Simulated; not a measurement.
Here is a calculation.

The input input.yaml:

```yaml
crystal:
  lattice:
    - [2.665, -1.43, 0.0]
    - [2.665, 1.43, 0.0]
    - [-1.9576592612, 0.0, 5.2359975379]
  atoms:
    - { symbol: Ni, position: [0.0, 0.0, 0.0], spin: -0.09 }
    - { symbol: Na, position: [0.5, 0.5, 0.5] }
    - { symbol: O, position: [0.722, 0.722, 0.205] }
    - { symbol: O, position: [0.278, 0.278, 0.795] }
hamiltonian:
  xc: pbe
  pseudopotentials: { kind: paw }
magnetization:
  spin_polarized: true
kpoints:
  mp_grid: { grid: [11, 11, 5] }
scf:
  occupations: { method: fermi_dirac, width: 0.05 }
output:
  forces: true
  stress: true
  eigenvalues: true
```

Potentials or basis: built-in PAW.

Run with:

```bash
$ dft run input.yaml --threads 2 --pin off --max-ram 5632MiB --backend cpu --events-out ev --progress --plain --runs-dir out
```

Q: Estimate the absolute moment.

A: 1.03 μB per cell.

Q: What does it give for the largest force?

A: 0.930 eV/Å.

Forces in eV/Å, atoms in the order of the input:
```
Ni   0.000  0.000  0.000
Na   0.000  0.000  0.000
O   -0.284  0.000 -0.886
O    0.284  0.000  0.886
```

Caveat: a cell with one magnetic atom can't hold antiferromagnetic order, which such compounds often take; semilocal functionals often make such compounds metallic where correlation or magnetic order opens a gap, which also shifts bond lengths.

Time and hardware: the PBE single point behind this (4 atoms in its input) took 13 s (wall time) on 2 threads of Arm Neoverse V2, with a peak memory of 0.5 GiB. The host was shared with other jobs. The program was a development build.
